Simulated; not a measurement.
## SiTe2: the effect of functional

SiTe2:

```
Te Si
1.0
     3.72289    0.00000    0.00000
    -1.86144    3.22412    0.00000
     0.00000    0.00000    6.93457
Te Si
2 1
Direct
  0.66667 0.33333 0.22659
  0.33333 0.66667 0.77341
  0.00000 0.00000 0.00000
```

The cell comes from a database or a generator and needn't be the stable form of this composition.

The cell isn't the ideal one: volume scaled by 0.94.

Alike in all runs:

```yaml
Program: an electronic-structure code
Task: single point
Potentials_or_basis: built-in PAW
k_mesh: 8 × 8 × 4
Occupations: fermi-dirac, width 0.05 eV
Spin: no spin polarisation
```

```tsv
functional	cutoff	pressure (GPa)	largest force (eV/Å)
LDA	420 eV (not typed: the program's choice for these potentials)	0.9	0.52
PBEsol	420 eV (not typed: the program's choice for these potentials)	2.1	0.62
r2SCAN	500 eV (not typed: the program's choice for these potentials)	?	?
```

Q: What does the run with functional r2SCAN give?

A: Pressure 4.0 GPa; largest force 0.61 eV/Å.

Caveats: the PAW data sets come from PBE, with cores solved anew for the run's functional, which leaves a small shift of forces and pressure; this functional lacks dispersion, which binds the layers, so the pressure and a relaxed spacing across them are unreliable (some runs).

Wall times with 3 atoms in the input: LDA single point, 2.8 s; PBEsol single point, 3 s; r2SCAN single point, 7.4 s. They ran on one thread of Intel Xeon at 2.3 GHz. The times give a sense of scale, and aren't a controlled comparison. The hosts were shared, so the times are rough. The program was a development build.
